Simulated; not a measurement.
# EuFe2As2 (I4/mmm): reference runs

Reference runs on EuFe2As2: the cell as given.

Everything below comes from runs of the program. Logs are shortened: lines on timing, memory, paths and dates and some standing lists are left out, and cuts for length are marked.

## 1. Starting point

It takes space group I4/mmm (No. 139, tetragonal). Conventional cell: a = 3.906 Å, b = 3.906 Å, c = 12.125 Å, α = 90.00°, β = 90.00°, γ = 90.00°. Eu (site symmetry 4/mmm) has 8 As at 3.23 Å and 8 Fe at 3.61 Å as nearest neighbours. As (site symmetry 4mm) has 4 Fe at 2.38 Å as nearest neighbours. Around Fe (site symmetry -4m2) lie 4 As at 2.38 Å.

## 2. Single point, PBEsol, collinear spin, ferromagnetic start

File input.yaml:

```yaml
crystal:
  lattice:
    - [-1.9531, 1.9531, 6.06235]
    - [1.9531, -1.9531, 6.06235]
    - [1.9531, 1.9531, -6.06235]
  atoms:
    - { symbol: Eu, position: [0.0, 0.0, 0.0], spin: 7.0 }
    - { symbol: As, position: [0.6375, 0.6375, 0.0] }
    - { symbol: As, position: [0.3625, 0.3625, 0.0] }
    - { symbol: Fe, position: [0.75, 0.25, 0.5], spin: 3.0 }
    - { symbol: Fe, position: [0.25, 0.75, 0.5], spin: 3.0 }
hamiltonian:
  xc: pbesol
  pseudopotentials: { kind: paw }
magnetization:
  spin_polarized: true
kpoints:
  mp_grid: { grid: [10, 10, 10] }
scf:
  occupations: { method: fermi_dirac, width: 0.05 }
output:
  forces: true
  stress: true
  eigenvalues: true
  write_density: true
  write_potential: true
  elf: true
  volumetric_format: npy
```

Potentials or basis: built-in PAW.

Command:

```
$ dft run input.yaml --threads 2 --pin off --max-ram 5632MiB --backend cpu --events-out ev --progress --plain --runs-dir out
```

The program printed:

```text
Warning: RAYON_NUM_THREADS=2 ignored (pool sized by the plan → 2); use --threads N
basis.fft_grid_basis auto: the FFT boxes are laid along the combinations [[1, -1, 0], [0, 1, 0], [1, 0, 1]] of the cell's own vectors, 5.524, 6.662 and 3.906 Å long. The dense box has 40×45×27 points. Along the cell's own vectors, as sized, it would have 45×45×45, 1.88 times as many. Of the 16 symmetry operations that the crystal satisfies within crystal.symmetry.tolerance (time reversal apart; of a slab, those that keep its plane) the dense box along the cell's own vectors carries 16, and the one as laid loses 14 of those. basis.fft_grid_basis: typed keeps the cell's own vectors: state it where this run's energies or levels are differenced outside the engine with another run's, or held beside a run that keeps those vectors. Those combinations have planes normal to reciprocal vector 3, as the cell's own vectors have. Each planar average written beside output.write_density, output.write_potential has a row for each plane of the box: 27. The volumetric files lie along those combinations, not along the cell's own vectors: a cube or XSF file states them, and fields.json those of NumPy files.
Engine: dft, aarch64-unknown-linux-gnu
Pseudopotentials: kind: paw
Pseudopotential: Eu, paw, valence charge 17, recommended cutoff 420 eV (normal), Eu.paw
Pseudopotential: As, paw, valence charge 15, recommended cutoff 420 eV (normal), As.paw
Pseudopotential: Fe, paw, valence charge 16, recommended cutoff 420 eV (normal), Fe.paw
Functional definition: PBEsol
  exchange = pbesol_x
  correlation = pbesol_c
Crystal: 5 atoms, lattice volume = 92.502 Å³
Basis set: ecut = 420 eV, 1849 PW (Γ), FFT grids on a1−a2, a2, a1+a3, exchange–correlation on 80×90×54 points (8 copies of the dense FFT grid, shifted against one another)
Bands: 56, of which v1, the nominal top of the filled ones, is band 40 counted from 1 (39 counted from 0)
Symmetry: 16 space group operations
Space group: I4/mmm (ITA 139), of the structure as read, at distance tolerance 4.5e-5 Å
Magnetic group: BNS 139.531 (UNI 1191), of the structure as read, at distance tolerance 4.5e-5 Å
k-points: 102 of 1000
Non-local potential: Eu, projectors of the file, l = 0: 3, l = 1: 2, l = 2: 2, l = 3: 3
Non-local potential: As, projectors of the file, l = 0: 2, l = 1: 2, l = 2: 3, l = 3: 1
Non-local potential: Fe, projectors of the file, l = 0: 3, l = 1: 2, l = 2: 3, l = 3: 1
PAW form: soft (Blöchl's): semilocal exchange-correlation on the pseudo side does not see the compensation charge
PAW frozen core: Eu, regenerated for the run's functional, and the local potential with it (the file was generated under x = pbe(κ = 0.804, μ = 0.2195149727645171), c = pbe(β = 0.06672455060314922))
[... 61 lines left out ...]
Per-site moments (μB) at R_I (Å): [(6.766006909108296, 1.3308208867409494), (-0.04961816091135935, 0.9826832312013855), (-0.04961816091135923, 0.9826832312013852), (0.7151286263999458, 0.9826832312013852), (0.7151286263999458, 0.9826832312013852)]
Free energy (F): -27191.030757 eV
Harris-Foulkes:  -27191.030757 eV  (|F-HF|=1.31e-8)
Internal energy: -27190.983124 eV  (E = F + TS)
E sigma→0 (E₀):  -27191.006940 eV
Entropy (-TS):   -0.047633 eV (-9.527 meV/atom)
Fermi energy:    13.717644 eV
--- Per-component energies (eV) ---
  E_band       = -901.740998
  E_kinetic    = 1266.815394
  E_local      = -10801.241504  (includes V_loc(G=0)·N_el)
  E_nonlocal   = -424.954886
  E_hartree    = 5040.384077
  E_xc         = -569.359680
  E_vxc        = -666.209523  (∫ρ·V_xc dr)
  E_paw        = -12542.533992  (= ΣΔE_a)
  E_vpaw       = -356.920913  (= ΣTr[D̂ρ^β])
  E_aug_tail   = 0.001595  (compensation charges beyond the density's cutoff)
  E_ewald      = -9162.972219
  E_core_change = 2.878092  (= ΣΔE_core)
  E_smearing   = -0.047633  (= −TS)
  E_closure    = -0.000000  (closes the sum)
  Σ components = -27191.030757   (vs F -27191.030757, Δ=0.00e0)
--- Forces (eV/Å), atoms counted from 1 ---
  atom   1  Eu     0.00000000    -0.00000000     0.00000000
  atom   2  As     0.00000000    -0.00000000     0.96672120
  atom   3  As     0.00000000     0.00000000    -0.96672120
  atom   4  Fe     0.00000000    -0.00000000     0.00000000
  atom   5  Fe    -0.00000000     0.00000000     0.00000000
  max |Σ_I F_I| component: 3.33e-16 eV/Å
--- Stress (GPa, compression-positive) ---
      -10.974259       0.000000      -0.000000
        0.000000     -10.974259      -0.000000
        0.000000      -0.000000     -10.812835
  P = ⅓ Tr σ = -10.9205 GPa (-109.205 kbar)
--- Band table (eV; the first three rows and the last of 204) ---
  k-point 0 ↑: bands = ["-73.0432", "-73.0270", "-39.3297", "-39.3297", "-39.2475", "-39.2475", "-39.1986", "-39.1801", "-27.6419", "-21.8087", "-21.8087", "-21.8073", "-21.8073", "-21.7996", "-21.7976", "-21.7956", "-21.7942", "-21.7860", "-21.7849", "-6.3649", "-6.3280", "-6.3280", "1.1702", "2.9748", "7.8620", "10.0313", "10.2029", "10.2029", "11.1382", "11.1382", "11.2109", "12.4164", "12.5657", "13.2244", "13.2244", "13.2474", "13.2474", "13.2483", "13.3003", "13.3316", "13.3898", "13.3898", "13.3982", "13.5173", "14.0553", "15.8230", "15.8230", "15.8326", "16.5322", "17.5361", "17.6487", "18.3249", "18.4483", "18.4483", "18.7883", "21.7978"]
  k-point 1 ↑: bands = ["-73.0424", "-73.0278", "-39.3307", "-39.3211", "-39.2564", "-39.2468", "-39.1977", "-39.1809", "-27.6397", "-21.8089", "-21.8087", "-21.8075", "-21.8073", "-21.7995", "-21.7972", "-21.7955", "-21.7941", "-21.7860", "-21.7850", "-6.3585", "-6.3557", "-6.3502", "1.3221", "2.9716", "8.0643", "9.8892", "10.1055", "10.2182", "10.6972", "11.1595", "11.2943", "12.4393", "12.5992", "13.0196", "13.1307", "13.1449", "13.2182", "13.2391", "13.3389", "13.3591", "13.3679", "13.3895", "13.3897", "13.5309", "14.1153", "14.7927", "16.0766", "16.3390", "16.4828", "17.6644", "17.7150", "18.3363", "18.3607", "19.4156", "19.6791", "21.6465"]
  k-point 2 ↑: bands = ["-73.0403", "-73.0298", "-39.3333", "-39.2987", "-39.2796", "-39.2448", "-39.1953", "-39.1832", "-27.6340", "-21.8095", "-21.8088", "-21.8081", "-21.8073", "-21.7992", "-21.7963", "-21.7951", "-21.7938", "-21.7860", "-21.7853", "-6.4291", "-6.4080", "-6.3328", "1.7148", "2.9828", "8.4896", "9.3491", "9.8265", "10.2675", "10.3029", "11.1398", "11.4659", "12.3715", "12.5606", "12.6266", "12.9069", "12.9153", "13.2312", "13.2513", "13.3445", "13.3607", "13.3609", "13.3768", "13.4041", "13.5106", "14.1479", "14.2084", "15.9075", "16.5660", "16.6791", "17.2528", "17.9712", "18.1275", "18.8218", "20.4240", "20.9485", "21.0671"]
  k-point 101 ↓: bands = ["-72.2348", "-72.2182", "-38.5424", "-38.5424", "-38.4567", "-38.4567", "-38.4061", "-38.3869", "-24.6120", "-21.8208", "-21.8208", "-21.8190", "-21.8190", "-21.8136", "-21.8082", "-21.8080", "-21.8058", "-21.7982", "-21.7974", "-4.1767", "-4.0337", "-4.0337", "1.7912", "2.1903", "9.0551", "9.9861", "10.5160", "10.5160", "11.3589", "11.3589", "11.6139", "12.7173", "12.8925", "14.0145", "14.1233", "14.1496", "14.1496", "14.5880", "15.2148", "16.1576", "16.1576", "17.1554", "17.2923", "17.6868", "17.6868", "17.8613", "18.0770", "18.1061", "18.1061", "18.6381", "19.0034", "19.4274", "19.7743", "19.7743", "19.8862", "20.5999"]
```

v_z.tsv:

```text
# z_ang	v_es[eV]	v_tot_up[eV]	v_tot_dn[eV]
# format = dft-planar-average/11
# xc	pbesol
# density_cutoff_ev	1680
# datasets	Eu=:simpson_from_first_knot:soft:shift=-1057464	As=:simpson_from_first_knot:soft:shift=-1129921	Fe=:simpson_from_first_knot:soft:shift=-844433
# lattice	-1.953100000	1.953100000	6.062350000
# lattice	1.953100000	-1.953100000	6.062350000
# lattice	1.953100000	1.953100000	-6.062350000
# sites	5
# site	63	0.000000000	0.000000000	0.000000000
# site	33	0.000000000	0.000000000	7.729496250
# site	33	0.000000000	0.000000000	4.395203750
# site	26	0.000000000	1.953100000	3.031175000
# site	26	1.953100000	0.000000000	3.031175000
0.000000	8.011145e0	-3.888530e0	-3.808978e0
0.246738	7.990001e0	-3.883202e0	-3.799716e0
0.493476	7.941912e0	-3.848314e0	-3.752523e0
0.740214	7.905278e0	-3.740560e0	-3.622683e0
0.986952	7.918665e0	-3.534991e0	-3.384128e0
1.233690	7.969705e0	-3.283265e0	-3.090391e0
[... 19 lines left out ...]
6.168452	7.941912e0	-3.848314e0	-3.752523e0
6.415190	7.990001e0	-3.883202e0	-3.799716e0
```

It took 4.4 min on 2 threads of Arm Neoverse V2, shared host; peak memory 2.8 GiB.

What came out:

```
Free energy            : -27191.0308 eV
Pressure               : -10.9 GPa
Largest force          : 0.967 eV/Å
Band gap on the k mesh : none (metal or under the smearing width)
Net moment             : 8.35 μB per cell
Absolute moment        : 8.64 μB per cell
Site moments           : Eu +6.77; As -0.05; Fe +0.72 μB
```

Forces in eV/Å, atoms in the order of the input:
```
Eu   0.000  0.000  0.000
As   0.000  0.000  0.967
As   0.000  0.000 -0.967
Fe   0.000  0.000  0.000
Fe   0.000  0.000  0.000
```

Levels at points of the mesh, in eV from the Fermi level:
Spin up:
```tsv
k point	band 42	band 43	band 44	band 45	band 46	band 47
(0.00, 0.00, 0.00)	-0.33	-0.32	-0.20	0.34	2.11	2.11
(0.00, 0.00, -0.50)	-0.35	-0.34	-0.32	-0.10	0.54	0.57
(0.00, -0.50, 0.00)	-0.33	-0.32	0.17	0.36	0.90	1.97
(-0.50, -0.50, -0.50)	0.01	0.01	0.21	0.34	0.65	1.82
```
Spin down:
```tsv
k point	band 34	band 35	band 36	band 37	band 38	band 39
(0.00, 0.00, 0.00)	0.27	0.27	0.37	0.66	0.87	2.29
(0.00, 0.00, -0.50)	-1.01	-0.35	-0.20	0.08	0.08	1.05
(0.00, -0.50, 0.00)	-0.63	-0.57	-0.51	0.74	0.96	1.20
(-0.50, -0.50, -0.50)	0.30	0.41	0.43	0.43	0.87	1.50
```

Caveat: spin-orbit coupling is left out, which moves the levels of the heavy elements; without U or exact exchange the f levels are misplaced, which can close gaps and shift moments and volumes; only a ferromagnetic start was run, and an antiferromagnetic order may lie lower in energy; the PAW data sets come from PBE, with cores solved anew for the run's functional, which leaves a small shift of forces and pressure.
